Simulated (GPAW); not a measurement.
# Mo3Ir (Pm-3n) in GPAW: further runs

One crystal, Mo3Ir, is run at these levels: PBEsol; tasks: relaxation of cell and atoms.

Everything below comes from runs of GPAW 26.7.0. Logs are shortened: lines on timing, memory, paths and dates and some standing lists are left out, and cuts for length are marked. The log counts tension as positive stress, the text compression.

### 1 The crystal as given

It takes space group Pm-3n (No. 223, cubic). Conventional cell: a = 5.003 Å, b = 5.003 Å, c = 5.003 Å, α = 90.00°, β = 90.00°, γ = 90.00°. Ir (site symmetry m-3) is surrounded by 12 Mo at 2.80 Å. Mo (site symmetry -4m2) is surrounded by 2 Mo at 2.50 Å and 4 Ir at 2.80 Å.

The cell comes from a database or a generator and needn't be the stable form of this composition.

### 2 Relaxation of cell and atoms, PBEsol, target pressure 5 GPa, at which the enthalpy is minimised

File run.py:

```python
from ase import Atoms
from ase.filters import FrechetCellFilter
from ase.io import write
from ase.optimize import BFGS
from ase.units import GPa
from gpaw import GPAW, PW, setup_paths

setup_paths.insert(0, '.')

atoms = Atoms(['Ir', 'Ir', 'Mo', 'Mo', 'Mo', 'Mo', 'Mo', 'Mo'],
              cell=[[5.002782, 0.0, 0.0],
                    [0.0, 5.002782, 0.0],
                    [0.0, 0.0, 5.002782]],
              scaled_positions=[[0.0, 0.0, 0.0],
                                [0.5, 0.5, 0.5],
                                [0.0, 0.5, 0.75],
                                [0.0, 0.5, 0.25],
                                [0.75, 0.0, 0.5],
                                [0.25, 0.0, 0.5],
                                [0.5, 0.75, 0.0],
                                [0.5, 0.25, 0.0]],
              pbc=True)

calc = GPAW(mode=PW(600),
            xc='PBEsol',
            kpts={'size': (4, 4, 4), 'gamma': True},
            occupations={'name': 'fermi-dirac', 'width': 0.05},
            nbands=96,
            convergence={'density': 1e-05, 'forces': 0.0001},
            maxiter=150,
            txt='gpaw.txt')
atoms.calc = calc
opt = BFGS(FrechetCellFilter(atoms, scalar_pressure=5 * GPa), trajectory='relax.traj', logfile='-')
done = opt.run(fmax=0.02, steps=60)
calc.write('gs.gpw')
write('result.traj', atoms)
print('Converged:', done)
print('Cell:', atoms.cell.cellpar().round(4))
print('Volume:', round(atoms.get_volume(), 4))
print(atoms.get_scaled_positions().round(5))
```

Potentials or basis: PAW data sets generated in the run's folder for this functional, pw.

Run with:

```
> gpaw-setup -f PBEsol Ir Mo
> OMP_NUM_THREADS=1 python run.py
```

gpaw.txt:

```text
__  _  _
 | _ |_)|_||  |
 |__||  | ||/\| - 26.7.0

Input parameters:
  mode=PW(ecut=600.0),
  convergence={'density': 1e-05, 'forces': 0.0001},
  kpts=MonkhorstPack(size=(4, 4, 4), gamma=True),
  maxiter=150,
  nbands=96,
  occupations=Occupations(name='fermi-dirac', width=0.05),
  xc=XC(name='PBEsol')

Diagonalizing LCAO Hamiltonian
Converting LCAO to pw mode
    .-----------.
   /|           |
  / |           |
 *Mo|           |
 |  |           |
 |  |   Ir      |
 |MoMo----Mo----.
 | /     Mo    /
 |/     Mo    /
 Ir----------*

Atoms  # Å, Bohr magnetons
|   | symbol |        x |        y |        z |    initial magnetic moments |
|---|--------|----------|----------|----------|-----------------------------|
| 0 |     Ir | 0.000000 | 0.000000 | 0.000000 | ( 0.0000,  0.0000,  0.0000) |
| 1 |     Ir | 2.501391 | 2.501391 | 2.501391 | ( 0.0000,  0.0000,  0.0000) |
| 2 |     Mo | 0.000000 | 2.501391 | 3.752086 | ( 0.0000,  0.0000,  0.0000) |
| 3 |     Mo | 0.000000 | 2.501391 | 1.250695 | ( 0.0000,  0.0000,  0.0000) |
| 4 |     Mo | 3.752086 | 0.000000 | 2.501391 | ( 0.0000,  0.0000,  0.0000) |
| 5 |     Mo | 1.250695 | 0.000000 | 2.501391 | ( 0.0000,  0.0000,  0.0000) |
| 6 |     Mo | 2.501391 | 3.752086 | 0.000000 | ( 0.0000,  0.0000,  0.0000) |
| 7 |     Mo | 2.501391 | 1.250695 | 0.000000 | ( 0.0000,  0.0000,  0.0000) |

Unit cell  # Å
| periodic |        x |        y |        z |  lengths |    angles |
|----------|----------|----------|----------|----------|-----------|
|      yes | 5.002782 | 0.000000 | 0.000000 | 5.002782 | 90.000000 |
|      yes | 0.000000 | 5.002782 | 0.000000 | 5.002782 | 90.000000 |
|      yes | 0.000000 | 0.000000 | 5.002782 | 5.002782 | 90.000000 |

Number of symmetries: 24
Symmetry operations  # r_c * U_cc + t_c -> r_c
|    | kind |            matrix            |
|----|------|------------------------------|
|  0 |  E   |  1, 0, 0,  0, 1, 0,  0, 0, 1 |
|  1 |  σ   |  1, 0, 0,  0, 1, 0,  0, 0,-1 |
|  2 |  σ   |  1, 0, 0,  0,-1, 0,  0, 0, 1 |
|  3 |  C2  |  1, 0, 0,  0,-1, 0,  0, 0,-1 |
|  4 |  C3  |  0, 1, 0,  0, 0, 1,  1, 0, 0 |
|  5 |  S6  |  0, 1, 0,  0, 0, 1, -1, 0, 0 |
|  6 |  S6  |  0, 1, 0,  0, 0,-1,  1, 0, 0 |
|  7 |  C3  |  0, 1, 0,  0, 0,-1, -1, 0, 0 |
|  8 |  C3  |  0, 0, 1,  1, 0, 0,  0, 1, 0 |
[... 150 lines left out ...]
SCF iterations
|iter     | |      energy | eigst |  dens |force |
|---------|-|-------------|-------|-------|------|
|iter:   1| | -101.022399 | +0.54 |       |      |
|iter:   2| |  -99.173043 | -1.21 | -1.01 |      |
|iter:   3| |  -94.220705 | -1.01 | -1.07 |      |
|iter:   4| |  -93.511083 | -1.51 | -1.43 |      |
|iter:   5| |  -93.499676 | -2.75 | -1.99 |      |
|iter:   6| |  -93.512899c| -3.19 | -2.25 |      |
|iter:   7| |  -93.501810c| -3.73 | -2.49 |      |
|iter:   8| |  -93.503108c| -4.03 | -2.82 |      |
|iter:   9| |  -93.503223c| -4.89 | -3.48 |      |
|iter:  10| |  -93.503267c| -5.44 | -3.81 |      |
|iter:  11| |  -93.503269c| -6.18 | -4.70 |      |
|iter:  12| |  -93.503272c| -6.88 | -5.06c|      |
|iter:  13| |  -93.503272c| -7.48c| -5.46c|      |
|iter:  14| |  -93.503272c| -7.90c| -5.96c|-4.18c|

Converged in 14 steps
Energy contributions relative to reference atoms: (reference = -1629144.031047)
[... 50 lines left out ...]
Forces  # eV/Ang
|        x |        y |        z |
|----------|----------|----------|
|  0.00000 |  0.00000 |  0.00000 |  # Ir   0
| -0.00000 | -0.00000 | -0.00000 |  # Ir   1
| -0.00000 |  0.00000 |  0.00000 |  # Mo   2
|  0.00000 |  0.00000 | -0.00000 |  # Mo   3
|  0.00000 |  0.00000 |  0.00000 |  # Mo   4
| -0.00000 |  0.00000 |  0.00000 |  # Mo   5
|  0.00000 |  0.00000 |  0.00000 |  # Mo   6
|  0.00000 | -0.00000 |  0.00000 |  # Mo   7

Interpolating wave functions to new cell
    .-----------.
   /|           |
  / |           |
 *Mo|           |
 |  |           |
 |  |   Ir      |
 |MoMo----Mo----.
 | /     Mo    /
 |/     Mo    /
 Ir----------*

Atoms  # Å, Bohr magnetons
|   | symbol |         x |        y |        z |    initial magnetic moments |
|---|--------|-----------|----------|----------|-----------------------------|
| 0 |     Ir |  0.000000 | 0.000000 | 0.000000 | ( 0.0000,  0.0000,  0.0000) |
| 1 |     Ir |  2.494939 | 2.494939 | 2.494939 | ( 0.0000,  0.0000,  0.0000) |
| 2 |     Mo | -0.000000 | 2.494939 | 3.742408 | ( 0.0000,  0.0000,  0.0000) |
| 3 |     Mo |  0.000000 | 2.494939 | 1.247469 | ( 0.0000,  0.0000,  0.0000) |
| 4 |     Mo |  3.742408 | 0.000000 | 2.494939 | ( 0.0000,  0.0000,  0.0000) |
| 5 |     Mo |  1.247469 | 0.000000 | 2.494939 | ( 0.0000,  0.0000,  0.0000) |
| 6 |     Mo |  2.494939 | 3.742408 | 0.000000 | ( 0.0000,  0.0000,  0.0000) |
| 7 |     Mo |  2.494939 | 1.247469 | 0.000000 | ( 0.0000,  0.0000,  0.0000) |

Unit cell  # Å
| periodic |        x |        y |        z |  lengths |    angles |
|----------|----------|----------|----------|----------|-----------|
|      yes | 4.989877 | 0.000000 | 0.000000 | 4.989877 | 90.000000 |
|      yes | 0.000000 | 4.989877 | 0.000000 | 4.989877 | 90.000000 |
|      yes | 0.000000 | 0.000000 | 4.989877 | 4.989877 | 90.000000 |
[... 169 lines left out ...]
|iter:   3| |  -93.559174c| -3.52 | -2.36 |      |
|iter:   4| |  -93.555161c| -4.28 | -2.70 |      |
|iter:   5| |  -93.555664c| -5.40 | -3.36 |      |
|iter:   6| |  -93.556079c| -5.16 | -3.51 |      |
|iter:   7| |  -93.556089c| -6.33 | -4.36 |      |
|iter:   8| |  -93.556090c| -7.23 | -4.75 |      |
|iter:   9| |  -93.556092c| -7.87c| -4.83 |      |
|iter:  10| |  -93.556092c| -8.19c| -5.51c|      |
|iter:  11| |  -93.556092c| -8.42c| -6.13c|-4.53c|

Converged in 11 steps
Energy contributions relative to reference atoms: (reference = -1629144.031047)
[... 62 lines left out ...]
Interpolating wave functions to new cell

         Mo

               Ir
         MMo    Mo
                Mo

       Ir     Mo

Atoms  # Å, Bohr magnetons
|   | symbol |         x |         y |         z |    initial magnetic moments |
|---|--------|-----------|-----------|-----------|-----------------------------|
| 0 |     Ir |  0.000000 |  0.000000 | -0.000000 | ( 0.0000,  0.0000,  0.0000) |
| 1 |     Ir |  2.456291 |  2.456291 |  2.456291 | ( 0.0000,  0.0000,  0.0000) |
| 2 |     Mo |  0.000000 |  2.456291 |  3.684436 | ( 0.0000,  0.0000,  0.0000) |
| 3 |     Mo | -0.000000 |  2.456291 |  1.228146 | ( 0.0000,  0.0000,  0.0000) |
| 4 |     Mo |  3.684436 | -0.000000 |  2.456291 | ( 0.0000,  0.0000,  0.0000) |
| 5 |     Mo |  1.228146 | -0.000000 |  2.456291 | ( 0.0000,  0.0000,  0.0000) |
| 6 |     Mo |  2.456291 |  3.684436 |  0.000000 | ( 0.0000,  0.0000,  0.0000) |
| 7 |     Mo |  2.456291 |  1.228146 |  0.000000 | ( 0.0000,  0.0000,  0.0000) |

Unit cell  # Å
| periodic |         x |         y |         z |  lengths |    angles |
|----------|-----------|-----------|-----------|----------|-----------|
|      yes |  4.912582 | -0.000000 | -0.000000 | 4.912582 | 90.000000 |
|      yes | -0.000000 |  4.912582 |  0.000000 | 4.912582 | 90.000000 |
|      yes |  0.000000 | -0.000000 |  4.912582 | 4.912582 | 90.000000 |

Number of symmetries: 24
Symmetry operations  # r_c * U_cc + t_c -> r_c
|    | kind |            matrix            |
|----|------|------------------------------|
|  0 |  E   |  1, 0, 0,  0, 1, 0,  0, 0, 1 |
|  1 |  σ   |  1, 0, 0,  0, 1, 0,  0, 0,-1 |
|  2 |  σ   |  1, 0, 0,  0,-1, 0,  0, 0, 1 |
|  3 |  C2  |  1, 0, 0,  0,-1, 0,  0, 0,-1 |
|  4 |  C3  |  0, 1, 0,  0, 0, 1,  1, 0, 0 |
|  5 |  S6  |  0, 1, 0,  0, 0, 1, -1, 0, 0 |
|  6 |  S6  |  0, 1, 0,  0, 0,-1,  1, 0, 0 |
|  7 |  C3  |  0, 1, 0,  0, 0,-1, -1, 0, 0 |
|  8 |  C3  |  0, 0, 1,  1, 0, 0,  0, 1, 0 |
[... 150 lines left out ...]
SCF iterations
|iter     | |      energy | eigst |  dens |force |
|---------|-|-------------|-------|-------|------|
|iter:   1| |  -94.263550 | -0.34 |       |      |
|iter:   2| |  -94.111776 | -2.03 | -1.53 |      |
|iter:   3| |  -93.645044 | -2.02 | -1.59 |      |
|iter:   4| |  -93.568967 | -2.78 | -2.00 |      |
|iter:   5| |  -93.585077 | -3.62 | -2.60 |      |
|iter:   6| |  -93.598661c| -3.60 | -2.77 |      |
|iter:   7| |  -93.599588c| -4.56 | -3.45 |      |
|iter:   8| |  -93.598567c| -5.04 | -3.17 |      |
|iter:   9| |  -93.598567c| -6.19 | -4.20 |      |
|iter:  10| |  -93.598568c| -6.82 | -4.45 |      |
|iter:  11| |  -93.598568c| -7.58c| -5.21c|      |
|iter:  12| |  -93.598568c| -8.03c| -5.70c|-3.37 |
|iter:  13| |  -93.598568c| -8.23c| -6.04c|-4.18c|

Converged in 13 steps
Energy contributions relative to reference atoms: (reference = -1629144.031047)

Energy contributions:
  Kinetic:         -49.782415
  Coulomb:          21.387243
  Zero:             -2.209313
  External:          0.000000
  Xc:              -62.930741
  Entropy:          -0.126685
  Spinorbit:         0.000000
  ----------------------------
  Free energy:     -93.661911
  Extrapolated:    -93.598568
[... 28 lines left out ...]
No gap
No difference between direct/indirect transitions

Stress tensor  # eV/Ang^3
|         x |         y |         z |
|-----------|-----------|-----------|
| -0.036734 |  0.000000 |  0.000000 |
|  0.000000 | -0.036734 |  0.000000 |
|  0.000000 |  0.000000 | -0.036734 |

Forces  # eV/Ang
|        x |        y |        z |
|----------|----------|----------|
|  0.00000 |  0.00000 | -0.00000 |  # Ir   0
|  0.00000 |  0.00000 |  0.00000 |  # Ir   1
| -0.00000 |  0.00000 |  0.00003 |  # Mo   2
| -0.00000 |  0.00000 | -0.00003 |  # Mo   3
|  0.00003 |  0.00000 |  0.00000 |  # Mo   4
| -0.00003 |  0.00000 |  0.00000 |  # Mo   5
|  0.00000 |  0.00003 |  0.00000 |  # Mo   6
|  0.00000 | -0.00003 |  0.00000 |  # Mo   7

Interpolating wave functions to new cell

         Mo

               Ir
         MMo    Mo
                Mo

       Ir     Mo

Atoms  # Å, Bohr magnetons
|   | symbol |         x |        y |         z |    initial magnetic moments |
|---|--------|-----------|----------|-----------|-----------------------------|
| 0 |     Ir |  0.000000 | 0.000000 | -0.000000 | ( 0.0000,  0.0000,  0.0000) |
| 1 |     Ir |  2.458666 | 2.458666 |  2.458666 | ( 0.0000,  0.0000,  0.0000) |
| 2 |     Mo |  0.000000 | 2.458666 |  3.687999 | ( 0.0000,  0.0000,  0.0000) |
| 3 |     Mo | -0.000000 | 2.458666 |  1.229333 | ( 0.0000,  0.0000,  0.0000) |
| 4 |     Mo |  3.687999 | 0.000000 |  2.458666 | ( 0.0000,  0.0000,  0.0000) |
| 5 |     Mo |  1.229333 | 0.000000 |  2.458666 | ( 0.0000,  0.0000,  0.0000) |
| 6 |     Mo |  2.458666 | 3.687999 |  0.000000 | ( 0.0000,  0.0000,  0.0000) |
| 7 |     Mo |  2.458666 | 1.229333 |  0.000000 | ( 0.0000,  0.0000,  0.0000) |

Unit cell  # Å
| periodic |         x |         y |         z |  lengths |    angles |
|----------|-----------|-----------|-----------|----------|-----------|
|      yes |  4.917332 | -0.000000 | -0.000000 | 4.917332 | 90.000000 |
|      yes | -0.000000 |  4.917332 |  0.000000 | 4.917332 | 90.000000 |
|      yes |  0.000000 |  0.000000 |  4.917332 | 4.917332 | 90.000000 |

Number of symmetries: 24
Symmetry operations  # r_c * U_cc + t_c -> r_c
|    | kind |            matrix            |
|----|------|------------------------------|
|  0 |  E   |  1, 0, 0,  0, 1, 0,  0, 0, 1 |
|  1 |  σ   |  1, 0, 0,  0, 1, 0,  0, 0,-1 |
|  2 |  σ   |  1, 0, 0,  0,-1, 0,  0, 0, 1 |
|  3 |  C2  |  1, 0, 0,  0,-1, 0,  0, 0,-1 |
|  4 |  C3  |  0, 1, 0,  0, 0, 1,  1, 0, 0 |
|  5 |  S6  |  0, 1, 0,  0, 0, 1, -1, 0, 0 |
|  6 |  S6  |  0, 1, 0,  0, 0,-1,  1, 0, 0 |
|  7 |  C3  |  0, 1, 0,  0, 0,-1, -1, 0, 0 |
|  8 |  C3  |  0, 0, 1,  1, 0, 0,  0, 1, 0 |
[... 150 lines left out ...]
SCF iterations
|iter     | |      energy | eigst |  dens |force |
|---------|-|-------------|-------|-------|------|
|iter:   1| |  -93.612479 | -2.61 |       |      |
|iter:   2| |  -93.611962 | -4.25 | -2.75 |      |
|iter:   3| |  -93.610446c| -4.38 | -2.80 |      |
|iter:   4| |  -93.610122c| -5.16 | -3.16 |      |
|iter:   5| |  -93.610191c| -6.31 | -3.80 |      |
|iter:   6| |  -93.610254c| -6.00 | -3.96 |      |
|iter:   7| |  -93.610257c| -6.92 | -4.56 |      |
|iter:   8| |  -93.610252c| -7.46c| -4.40 |      |
|iter:   9| |  -93.610252c| -8.03c| -5.29c|      |
|iter:  10| |  -93.610252c| -8.41c| -5.60c|-4.12c|

Converged in 10 steps
Energy contributions relative to reference atoms: (reference = -1629144.031047)
[... 40 lines left out ...]
No gap
No difference between direct/indirect transitions

Stress tensor  # eV/Ang^3
|         x |         y |         z |
|-----------|-----------|-----------|
| -0.030925 |  0.000000 |  0.000000 |
|  0.000000 | -0.030925 |  0.000000 |
|  0.000000 |  0.000000 | -0.030925 |

Forces  # eV/Ang
|        x |        y |        z |
|----------|----------|----------|
|  0.00000 | -0.00000 |  0.00000 |  # Ir   0
| -0.00000 |  0.00000 |  0.00000 |  # Ir   1
|  0.00000 |  0.00000 | -0.00000 |  # Mo   2
|  0.00000 | -0.00000 |  0.00000 |  # Mo   3
| -0.00000 |  0.00000 |  0.00000 |  # Mo   4
|  0.00000 |  0.00000 |  0.00000 |  # Mo   5
|  0.00000 | -0.00000 |  0.00000 |  # Mo   6
|  0.00000 |  0.00000 |  0.00000 |  # Mo   7

# Writing to gs.gpw (mode='')
```

Run time: 8 min. Hardware: 1 thread of Arm Neoverse V1, shared host; peak memory 0.43 GiB.

What came out:

```
Free energy                                            : -93.6738 eV
Relaxed volume                                         : 14.86 Å³/atom
Relaxed cell                                           : a = 4.917 Å, b = 4.917 Å, c = 4.917 Å, α = 90.00°, β = 90.00°, γ = 90.00°
Space group after relaxing (to 0.05 Å)                 : Pm-3n (No. 223)
Energy change on relaxing (the enthalpy is what falls) : -13.4 meV/atom
Ionic steps                                            : 4
Pressure after relaxing                                : 5.0 GPa
Band gap on the k mesh                                 : none (metal or under the smearing width)
```

The path:
| step | energy change (eV) | largest force (eV/Å) | pressure (GPa) | volume (Å³) |
| --- | --- | --- | --- | --- |
| 1 | 0.0000 | 0.0000 | -9.81 | 125.21 |
| 2 | -0.0528 | 0.0000 | -7.80 | 124.24 |
| 3 | -0.0953 | 0.0000 | 5.89 | 118.56 |
| 4 | -0.1070 | 0.0000 | 4.95 | 118.90 |

Final structure:
```
CELL_PARAMETERS angstrom
4.91733 0.00000 0.00000
0.00000 4.91733 0.00000
0.00000 0.00000 4.91733
ATOMIC_POSITIONS crystal
Ir 0.00000 0.00000 0.00000
Ir 0.50000 0.50000 0.50000
Mo 0.00000 0.50000 0.75000
Mo 0.00000 0.50000 0.25000
Mo 0.75000 0.00000 0.50000
Mo 0.25000 0.00000 0.50000
Mo 0.50000 0.75000 0.00000
Mo 0.50000 0.25000 0.00000
```

Caveat: the real-space grid changes only in steps as the cell moves. Spin-orbit coupling is left out, which matters for the levels of Ir.

(Part 1 of 2 ends here.)
